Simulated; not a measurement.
input.yaml

```yaml
crystal:
  lattice:
    - [1.7120672761, 0.9884625027, 5.9626329446]
    - [-1.7120672761, 0.9884625027, 5.9626329446]
    - [0.0, -1.9769250054, 5.9626329446]
  atoms:
    - { symbol: In, position: [0.5, 0.5, 0.5] }
    - { symbol: Cu, position: [0.0, 0.0, 0.0] }
    - { symbol: O, position: [0.1063912138, 0.1063912138, 0.1063912138] }
    - { symbol: O, position: [0.8936087862, 0.8936087862, 0.8936087862] }
basis:
  ecutwfc: 420
kpoints:
  mp_grid: { grid: [9, 9, 9] }
hamiltonian:
  xc: pbe
  hubbard: { sites: [{ species: Cu, l: d, u_eff: 4.0 }] }
scf:
  occupations: { method: gaussian, width: 0.02 }
output:
  forces: true
  stress: true
  eigenvalues: true
relax:
  adjacent_minimum: "off"
  f_tol: 0.01
  max_steps: 30
  cell: { stress_tol: 0.1, fix: [volume] }
```

It can be run as
```bash
dft run input.yaml --threads 1 --pin off --backend cpu --events-out ev --progress --plain --runs-dir out  # memory cap (--max-ram) not shown
```

Level of theory: DFT PBE+U, scalar-relativistic, plane waves, PAW.

Part of what the program printed, abridged (final results; tables in files aren't shown):

```
SCF 5 converged in 6 iterations: F = -13356.825242 eV  dr2 = 7.84e-11
SCF converged after 6 iterations
Free energy (F): -13356.825242 eV
Harris-Foulkes:  -13356.825242 eV  (|F-HF|=3.09e-11)
Internal energy: -13356.825242 eV  (E = F + TS)
E sigma→0 (E₀):  -13356.825242 eV
Fermi energy:    7.603551 eV
--- Per-component energies (eV) ---
  E_band       = -553.074776
  E_kinetic    = 890.078493
  E_local      = -7154.676855  (includes V_loc(G=0)·N_el)
  E_nonlocal   = 868.343985
  E_hartree    = 3054.908526
  E_xc         = -446.645923
  E_vxc        = -395.807965  (∫ρ·V_xc dr)
  E_hubbard    = 0.437790  (on-site DFT+U / exact-exchange correction)
  E_vhub       = -18.638566  (the Hubbard potential's part of the band-sum identity)
  E_paw        = -6148.740363  (= ΣΔE_a)
  E_vpaw       = -852.196660  (= ΣTr[D̂ρ^β])
  E_aug_tail   = 0.005029  (compensation charges beyond the density's cutoff)
  E_ewald      = -4420.535925
  E_smearing   =  0.000000  (= −TS)
--- Forces (eV/Å), atoms counted from 1 ---
  atom   1  In     0.00000000     0.00000000     0.00000000
  atom   2  Cu     0.00000000     0.00000000     0.00000000
  atom   3  O      0.00000000     0.00000000     0.00111673
  atom   4  O      0.00000000     0.00000000    -0.00111673
--- Stress (GPa, compression-positive) ---
       -5.774385       0.000000       0.000000
        0.000000      -5.774385       0.000000
        0.000000       0.000000      -5.809053
  P = ⅓ Tr σ = -5.7859 GPa (-57.859 kbar)
--- Band table (eV; the first three rows and the last of 85) ---
  k-point 0: bands = ["-102.3137", "-59.7872", "-59.6935", "-59.6935", "-10.7647", "-9.6368", "-5.9567", "-5.9567", "-5.8777", "-5.6900", "-5.6900", "1.7209", "4.7096", "4.7096", "5.0154", "5.2443", "5.3714", "5.3714", "5.4483", "5.4483", "6.8777", "6.8777", "7.8000", "11.9988", "12.9417", "18.2653", "18.2653"]
  k-point 1: bands = ["-102.3137", "-59.7872", "-59.6937", "-59.6935", "-10.6949", "-9.6987", "-5.9271", "-5.8717", "-5.8566", "-5.6916", "-5.6789", "1.7300", "4.4072", "4.5683", "4.7705", "5.0916", "5.4061", "5.4266", "5.5115", "5.5905", "6.7441", "6.8071", "8.3495", "12.3499", "12.9012", "17.6476", "18.4215"]
  k-point 2: bands = ["-102.3136", "-59.7871", "-59.6941", "-59.6937", "-10.5137", "-9.8427", "-5.8664", "-5.8401", "-5.7695", "-5.6792", "-5.5066", "1.7455", "3.5950", "4.2570", "4.2694", "5.1918", "5.3280", "5.5316", "5.6556", "5.9888", "6.4885", "6.6305", "9.4134", "12.3443", "13.5364", "16.5349", "17.5419"]
  k-point 84: bands = ["-102.3136", "-59.7872", "-59.6937", "-59.6935", "-10.5647", "-9.8667", "-5.9264", "-5.8766", "-5.8422", "-5.6914", "-5.6808", "2.6602", "3.4169", "4.3251", "4.4255", "5.0285", "5.4123", "5.4739", "5.7445", "5.7927", "6.5579", "6.6701", "9.4859", "11.1673", "14.0027", "17.2075", "18.4300"]
Occupation matrices written to <dir>
--- Relaxed structure (4 steps of the walk, 4 accepted, 1 SCFs on fresh bases) ---
  F+E_penalty+E_count = -13356.82524214 eV   max|allowed force component| = 1.117e-3 eV/Å   (the final SCF, on the basis selected at the relaxed cell)
  cell:  # Å, volume = 60.5439 Å³
    - [1.71681958, 0.99120625, 5.92966842]
    - [-1.71681958, 0.99120625, 5.92966842]
    - [0.0, -1.98241250, 5.92966842]
  atoms:
    - { symbol: In, position: [0.5, 0.5, 0.5] }
    - { symbol: Cu, position: [0.0, 0.0, 0.0] }
    - { symbol: O, position: [0.10671293, 0.10671293, 0.10671293] }
    - { symbol: O, position: [0.89328706, 0.89328706, 0.89328706] }
```

The relaxation met its thresholds.

Run time: the PBE+U fixed-volume relaxation behind this (4 atoms in its input) took 41 s of wall time on one thread (processor not recorded). The program was a development build.
